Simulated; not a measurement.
Crystal: CrSBr.

```
Br Cr S
1.0
     3.54046    0.00000    0.00000
     0.00000    4.75547    0.00000
     0.00000    0.00000    8.39404
Br Cr S
2 2 2
Direct
  0.50000 0.50000 0.33404
  0.00000 0.00000 0.66596
  0.00000 0.50000 0.12126
  0.50000 0.00000 0.87874
  0.00000 0.00000 0.07050
  0.50000 0.50000 0.92950
```

The cell is a database's computed one.

* Program: an electronic-structure code
* Task: relaxation of cell and atoms
* Functional: LDA
* Potentials or basis: built-in PAW
* Cutoff: 420 eV (not typed: the program's choice for these potentials)
* k mesh: 8 × 6 × 3
* Occupations: fermi-dirac, width 0.05 eV
* Spin: collinear spin, ferromagnetic start
* Starting moments: [0.0, 0.0, 3.0, 3.0, 0.0, 0.0] μB

At the start: volume 23.55 Å³/atom.

Question: How do energy, volume and symmetry change on relaxing?

Answer: It ends after 7 steps and the volume is 20.74 Å³/atom (-11.9 %); space group Pmmn (No. 59, to 0.05 Å); moment 6.00 μB per cell.

The path:
| step | energy change (eV) | largest force (eV/Å) | volume (Å³) |
| --- | --- | --- | --- |
| 1 | 0.0000 | 0.5011 | 141.33 |
| 2 | -0.1987 | 0.3106 | 129.54 |
| 3 | -0.2214 | 0.0718 | 125.12 |
| 4 | -0.2237 | 0.0181 | 124.51 |
| 5 | -0.2239 | 0.0256 | 124.82 |
| 6 | -0.2242 | 0.0030 | 124.46 |
| 7 | -0.2208 | 0.0028 | 124.46 |

Final structure:
```xyz
6
Lattice="3.4521 0.0000 0.0000 0.0000 4.6070 0.0000 0.0000 0.0000 7.8257" Properties=species:S:1:pos:R:3 pbc="T T T"
Br    1.7260    2.3035    2.7604
Br    0.0000    0.0000    5.0653
Cr    0.0000    2.3035    1.0051
Cr    1.7260    0.0000    6.8206
S     0.0000    0.0000    0.5640
S     1.7260    2.3035    7.2617
```

Caveat: the plane-wave basis is chosen anew once the cell has moved, so the energies of steps on either side of that aren't comparable; only a ferromagnetic start was run, and an antiferromagnetic order may lie lower in energy; the PAW data sets come from PBE, with cores solved anew for the run's functional, which leaves a small shift of forces and pressure.

Time and hardware: the LDA cell relaxation behind this (6 atoms in its input) needed 2.3 min of wall time on 2 threads of Arm Neoverse V1, with a peak memory of 0.6 GiB. Launch command: `dft run input.yaml --threads 2 --pin off --max-ram 5632MiB --backend cpu --events-out ev --progress --plain --runs-dir out`. The host was shared, so the time is rough. The program was a development build.
